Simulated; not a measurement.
## Which way does KBr + AgI ⇌ KI + AgBr run?

Plane-wave DFT with scalar-relativistic PAW potentials, cutoff 420 eV, Γ-centred meshes chosen by cell and gap, Gaussian smearing with energies taken to zero width. Every cell was relaxed (cell and atoms) in a run of its own, within the symmetry of its start. Functional: PBE.

Total energies hold large constants for each element; a whole number of eV per atom of each element is taken off below, which cancels in a balanced reaction.

```tsv
compound	lowest structure computed	structures tried	V (Å³/atom)	gap on mesh (eV)	E (eV per formula unit, common shift removed)
KBr	Fm-3m	2	37.59	4.32	-3.5040
AgI	F-43m	4	36.40	1.34	-0.0072
KI	Fm-3m	6	46.23	3.86	-2.6977
AgBr	P6_3mc	8	31.44	1.14	-0.4461
```

Work out the reaction energy at 0 K.

ΔE = E(KI) + E(AgBr) − E(KBr) − E(AgI) = 0.367 eV, or 35 kJ per mole of reaction (92 meV/atom). The left side is lower: K takes Br and Ag takes I. Pauling's electronegativities (K 0.82, Ag 1.93; Br 2.96, I 2.66) would pair K with Br, the most ionic bond; the result follows that. All four are computed as solids; where they are solids at ordinary conditions entropy changes little. A lower structure that wasn't tried would shift the value, and mixed crystals may lie lower than either side. This functional puts AgBr lowest in P6_3mc, which isn't its usual phase at room temperature.

Spin-orbit coupling is left out, which matters for the bands of heavy elements.

Time and hardware: 4 timed runs behind this (PBE cell relaxation; inputs of 2 to 4 atoms) took 2.3 to 64 s of wall time each, on 1 to 8 threads of various Arm Neoverse and Intel Xeon processors (where recorded). Some hosts were shared, so the times are rough. The program was a development build.
